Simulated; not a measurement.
**ScB2: a single-point run**

Wanted: a converged single-point run for ScB2, and a check of what comes out. The structure is shown as the input types it.

Program: an electronic-structure code. Level of theory: DFT, PBEsol, PAW with the program's default frozen-core files, scalar-relativistic; levels and slopes on a fine mesh, independent-particle optical spectra. These are calculated values, not measurements.

### 1 The system as given

The structure is hexagonal, space group P6/mmm (No. 191). The conventional cell has a = 2.501 Å, b = 2.501 Å, c = 2.786 Å, α = 90.00°, β = 90.00°, γ = 120.00°. Around Sc (site symmetry 6/mmm) lie 12 B at 2.01 Å. B (site symmetry -6m2) has 3 B at 1.44 Å and 6 Sc at 2.01 Å as nearest neighbours.

Coordinates:

```
CELL_PARAMETERS angstrom
2.50120 0.00000 0.00000
-1.25060 2.16610 0.00000
0.00000 0.00000 2.78617
ATOMIC_POSITIONS crystal
Sc 0.00000 0.00000 0.00000
B 0.33333 0.66667 0.50000
B 0.66667 0.33333 0.50000
```

### 2 The run

input.yaml reads:

```yaml
crystal:
  lattice:
    - [2.50119723, 0.0, 0.0]
    - [-1.25059861, 2.16610034, 0.0]
    - [0.0, 0.0, 2.78616927]
  atoms:
    - { symbol: Sc, position: [0.0, 0.0, 0.0] }
    - { symbol: B, position: [0.333333333333, 0.666666666667, 0.5] }
    - { symbol: B, position: [0.666666666667, 0.333333333333, 0.5] }
kpoints:
  mp_grid: { grid: [12, 12, 10] }
scf:
  occupations: { method: fermi_dirac, width: 0.05 }
  max_iter: 50
hamiltonian:
  xc: pbesol
  pseudopotentials: { kind: paw }
output:
  forces: true
  stress: true
  eigenvalues: true
  eigenstates:
    nscf_kmesh: { grid: [16, 16, 12] }
    de_dk: true
    e_range: [-14, 14]
  optics:
    e_range: [0, 30]
    de: 0.2
    sigma: 0.15
    bands: { spectra_wanted_up_to: 30 }
    nscf_kmesh: { grid: [16, 16, 12] }
    drude_damping: 0.1
checkpoint:
  write: ck
  write_wavefunctions: false
```

On the command line:

```
$ dft run input.yaml --threads 2 --pin off --max-ram 6144MiB --backend cpu --events-out ev --progress --plain --runs-dir out
```

Q: Will this input give a usable result? If not, why, and what should change?

The run converged and reported no error, with warnings (optics on partly filled bands). It gives a pressure of 432 GPa, which is large; a structure far from rest gives such values too, whatever the setting.

The structure was scaled down until the atoms press into each other. The shortest distance in the input is 1.44 Å, between atoms 2 (B) and 3 (B).

Fix: use the intended lattice or bond lengths.

Of two timed runs behind this (inputs of 3 atoms), the shorter needed 41 s of wall time and the longer 2.5 min, on 2 threads of Arm Neoverse V1. Among them: PBEsol band structure, 41 s. The hosts were shared, and the program was a development build.
